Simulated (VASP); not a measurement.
## TmCd under changes of volume

One of the cells (24.698 Å³/atom); the others are scaled copies at fixed shape and fractional positions:

```
Tm Cd
1.0
     3.66914    0.00000    0.00000
     0.00000    3.66914    0.00000
     0.00000    0.00000    3.66914
Tm Cd
1 1
Cartesian
  1.8346 1.8346 1.8346
  0.0000 0.0000 0.0000
```

```yaml
Program: VASP 6.6.1
Functional: PBE
Potentials_or_basis: VASP PAW PBE potentials, release 64 (Tm, Cd)
Cutoff: 520 eV
k_mesh: 7 × 7 × 7
Occupations: fermi-dirac, width 0.05 eV
Spin: collinear spin, ferromagnetic start
Starting_moments: "[2.0, 0.0] μB"
```

| volume (Å³/atom) | energy over the lowest point (meV/atom) | pressure (GPa) | moment (μB per cell) |
| --- | --- | --- | --- |
| 22.761 | 110.61 | 10.7 | 1.36 |
| 23.245 | ? | ? | ? |
| 23.730 | 57.11 | 7.3 | 1.36 |
| 24.698 | 21.33 | 4.7 | 1.35 |
| 25.182 | 9.04 | 3.5 | 1.34 |
| 25.667 | 0.00 | 2.6 | 1.33 |

Task: What does the run at 23.245 Å³/atom give?

Result: Energy over the lowest point 81.41 meV/atom; pressure 8.7 GPa; moment 1.36 μB per cell.

Worked out: A Birch-Murnaghan fit of order 3 (a polynomial in V^(-2/3)) to the other rows has no minimum within the range. It gives 81.45 meV/atom at 23.245 Å³/atom, against the run's 81.41, and -dE/dV = 8.8 GPa, against 8.7. A straight line through the other rows of the moment, of slope -0.0103 μB per Å³/atom, gives 1.36 μB, against the run's 1.36.

Energies are extrapolated to zero smearing.

Caveats: the magnetic or orbital state may not be the lowest; without U or exact exchange the f levels are misplaced, which can close gaps and shift moments and volumes.

Time and hardware: 6 timed runs behind this (PBE equation of state; inputs of 2 atoms) took 54 to 75 s of wall time each (median 67 s), on one MPI rank of AMD EPYC 9R45 (Zen 5). Launch command: `mpirun -np 1 vasp_std > vasp.out`. The hosts were shared with other jobs, which can slow a run.
